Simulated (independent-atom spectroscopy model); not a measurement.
Model calculation of the refractive index n = 1 − δ + i β from Henke atomic scattering factors, independent atoms; the tables cover 30 eV to 30 keV.

The intended calculation: TaInS₂, density 7.108 g/cm³, photon energy 2293.2 eV.

Q: The run returned δ = 1.952e-05 and β = 6.293e-06. What was wrong with the input?

A: The density was typed ten times too small, and δ and β scale with it. The sound input gives δ = 1.952e-04 and β = 6.293e-05. The typed input was:

```yaml
formula: TaInS2
density: 0.7108   # g/cm3
photon_energy: 2293.2   # eV
```
